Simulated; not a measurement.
# BPO4: Quadrupolar parameters

The cell is an entry of the Crystallography Open Database (COD) whose atoms were relaxed with PBE, the cell held.

Space group P3_121 (No. 152); a = 4.4605, c = 9.9000 Å, γ = 120.00°.

| site | Wyckoff | site symmetry | x | y | z |
| --- | --- | --- | --- | --- | --- |
| B | 3a | .2. | 0.4633 | 0.0000 | 0.3333 |
| P | 3b | .2. | 0.4625 | 0.0000 | 0.8333 |
| O7 | 6c | 1 | 0.4018 | 0.2870 | 0.8884 |
| O13 | 6c | 1 | 0.4037 | 0.2748 | 0.3829 |

One atom of each set is listed.

Level of theory: DFT, HSE06, plane waves and PAW, scalar-relativistic, 420 eV cutoff, Γ-centred 4×4×2 k-points, Fermi–Dirac smearing 0.02 eV.

Conventions: |V_zz| ≥ |V_yy| ≥ |V_xx|, η = (V_xx − V_yy)/V_zz, C_Q = eQV_zz/h.

¹¹B: I = 3/2, Q = 40.59 mb; 17O: I = 5/2, Q = -25.58 mb. Q values from Pyykkö, Mol. Phys. 116, 1328 (2018).

(1) Give the quadrupolar parameters of the distinct sites.

Results:

(1) 

```csv
site,atoms,first shell,V_zz (10²¹ V/m²),η,C_Q (MHz)
B,3,4 O at 1.46–1.47 Å,0.10,0.71,0.099
P,3,4 O at 1.53–1.54 Å,1.31,0.47,–
O7,6,"1 B at 1.47 Å, 1 P at 1.53 Å, angle 136°",13.45,0.31,-8.32
O13,6,"1 B at 1.46 Å, 1 P at 1.54 Å, angle 137°",13.33,0.33,-8.25
```

At O7 and O13 V_zz runs parallel to the line that joins its two neighbours (within 6°) in each case.

P has no stable isotope with a ground-state quadrupole moment in the table, so no C_Q is given.

The largest force is 0.6 eV/Å, so the atoms aren't at the calculated equilibrium and relaxing them would move these values.

Time and hardware: the run behind this (18 atoms in its input) took 5.4 min of wall time on one thread of Arm Neoverse N1, with a peak memory of 1.9 GiB. Launch command: `dft run input.yaml --threads 1 --pin off --max-ram 3072MiB --backend cpu --events-out ev --progress --plain --runs-dir out`. The host was shared, and the program was a development build.
